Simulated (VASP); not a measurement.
Wanted: the native input for a VASP 6.6.1 run.

```
Task                   : single point
Functional             : PBE
Potentials or basis    : VASP PAW PBE potentials, release 64 (S, O, C)
Cutoff                 : 520 eV
k mesh                 : 7 × 7 × 7
Occupations            : fermi-dirac, width 0.05 eV
Spin                   : no spin polarisation
Further INCAR settings : ALGO = Normal; EDIFF = 1e-07; NBANDS = 15
```

The structure of CSO lies in POSCAR:

```
CSO
1.0
    2.6007160000     -3.6278610000      0.0000000000
    2.6007160000      3.6278610000      0.0000000000
   -0.9309900000      0.0000000000      4.1416230000
S O C
1 1 1
Direct
    0.3116820000      0.3116820000      0.9985050000
    0.7837420000      0.7837420000      0.4364290000
    0.5803870000      0.5803870000      0.2483450000
```

The cell comes from a database or a generator and needn't be the stable form of this composition.

The input as run:

INCAR

```
SYSTEM = CSO
  ALGO = Normal
  EDIFF = 1E-7
  ENCUT = 520
  GGA = PE
  ISIF = 2
  ISMEAR = -1
  LASPH = .True.
  LCHARG = .True.
  LELF = .True.
  LREAL = .False.
  LVHAR = .True.
  LWAVE = .False.
  NBANDS = 15
  NELM = 60
  PREC = Accurate
  SIGMA = 0.05
```

KPOINTS

```
k-points
0
Gamma
  7 7 7
  0 0 0
```

Potentials or basis: VASP PAW PBE potentials, release 64 (S, O, C).

Run with:

```sh
$ cat potpaw_PBE.64/S/POTCAR potpaw_PBE.64/O/POTCAR potpaw_PBE.64/C/POTCAR > POTCAR
$ mpirun -np 1 vasp_std > vasp.out
```

Results of the run:

```yaml
Pressure: 0.2 GPa
Largest_force: 0.074 eV/Å
Band_gap_on_the_k_mesh: 4.92 eV, indirect (least direct gap 5.00 eV)
```

Caveat: the standard files for N, O and F lose accuracy on very short bonds; an odd mesh through Γ misses points on the zone boundary, where band edges often lie.

Wall time 2.6 min on 1 thread of AMD EPYC 7R43 64-Core Processor (Zen 3), on a shared host, peak memory 0.22 GiB.
